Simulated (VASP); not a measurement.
A run of VASP 6.6.1 is set up as follows.

INCAR

```
SYSTEM = Mg2Ge
PREC     = Accurate       ! precision mode
ENCUT    = 520            ! plane-wave cutoff, eV
EDIFF    = 1E-7           ! SCF threshold, eV
ISMEAR   = 0              ! smearing method
SIGMA    = 0.1            ! smearing width, eV
LREAL    = .FALSE.        ! projectors in reciprocal space
LASPH    = .TRUE.         ! aspherical terms in the spheres
NELM     = 80             ! most SCF steps
ALGO     = Fast           ! electronic algorithm
ISIF     = 2              ! what is computed and relaxed
LWAVE    = .FALSE.        ! write WAVECAR
LCHARG   = .FALSE.        ! write CHGCAR
GGA      = AM             ! functional
IBRION   = 2              ! ionic algorithm
NSW      = 40             ! ionic steps
EDIFFG   = -0.005         ! ionic threshold
POTIM    = 0.2            ! step
NELMDL   = -12
```

Contents of KPOINTS:

```
Automatic mesh
0
G
  7 7 7
  0 0 0
```

POSCAR

```
Mg2Ge
1.0
    0.0000000000      3.1890000000      3.1890000000
    3.1890000000      0.0000000000      3.1890000000
    3.1890000000      3.1890000000      0.0000000000
Ge Mg
1 2
Selective dynamics
Direct
   -0.0089900000      0.0309750000      0.0026240000  F F F
    0.7871580000      0.6808420000      0.7870120000  T T T
    0.2589720000      0.2632750000      0.2337550000  T T T
```

Potentials or basis: VASP PAW PBE potentials, release 64 (Ge_d, Mg).

Run with:

```bash
$ cat potpaw_PBE.64/Ge_d/POTCAR potpaw_PBE.64/Mg/POTCAR > POTCAR
$ mpirun -np 1 vasp_std > vasp.out
```

Question: What does it give for the band gap on the k mesh?

Answer: 0.21 eV, indirect (least direct gap 1.01 eV).

Question: What does it give for the energy gained by relaxing?

Answer: 122.7 meV/atom.

Final structure:
```
Ge Mg
1.0
     0.00000    3.18900    3.18900
     3.18900    0.00000    3.18900
     3.18900    3.18900    0.00000
Ge Mg
1 2
Cartesian
  0.1071 3.1687 3.2591
  4.8908 4.7637 4.8536
  1.7013 1.5747 1.6643
```

Caveat: an odd mesh through Γ misses points on the zone boundary, where band edges often lie.

Run time: the AM05 relaxation behind this (3 atoms in its input) took 18 min of wall time on one MPI rank of Intel Xeon Platinum 8259CL (Skylake/Cascade Lake). The host was shared with other jobs, which can slow a run.
